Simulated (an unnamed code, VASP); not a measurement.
# One calculation of SnS, two programs

```xyz
2
Lattice="0.0000 3.1985 3.1985 3.1985 0.0000 3.1985 3.1985 3.1985 0.0000" Properties=species:S:1:pos:R:3 pbc="T T T"
Sn    0.0000    0.0000    0.0000
S     1.5992    1.5992    1.5992
```

Change from the starting cell: volume scaled by 0.94.

Alike in both runs: task single point; functional PBE; k mesh 7 × 7 × 7; occupations fermi-dirac, width 0.05 eV; no spin polarisation.

|  | VASP | unnamed code |
| --- | --- | --- |
| version | VASP 6.6.1 | unnamed code |
| potentials or method | VASP PAW PBE potentials, release 64 (Sn_d, S) | unnamed-code PAW |
| plane-wave cutoff (eV) | 520 | 420 |
| valence electrons in the cell | 20 | 20 |

```csv
,VASP,unnamed code,unnamed code less VASP
gap on the k mesh at the Fermi level (eV),0.21,0.21,-0.001
least direct gap on the mesh (eV),0.67,0.67,-0.001
pressure (GPa),2.3,2.3,+0.04
```

With one functional, cell and mesh, what is left measures potentials, basis and numerics.

Caveats: spin-orbit coupling is left out, which moves the levels of the heavy elements; an odd mesh through Γ misses points on the zone boundary, where band edges often lie (VASP); odd divisions of the mesh miss points on the zone boundary, where band edges often lie, so the gap on the mesh can be too wide (unnamed code).

How long it took:

|  | VASP | unnamed code |
| --- | --- | --- |
| wall time | not given | 1.3 s |
| run on | 1 core | 2 threads |
| processor | AMD EPYC 7R43 (Zen 3) | Arm Neoverse V1 |
| launch command | `mpirun -np 1 vasp_std > vasp.out` | `dft run input.yaml --threads 2 --pin off --max-ram 5120MiB --backend cpu --events-out ev --progress --plain --runs-dir out` |

Each run was timed once on a shared host, so it is rough. A time includes anything else that the run computed. The unnamed code was a development build. These times show the scale of the cost.
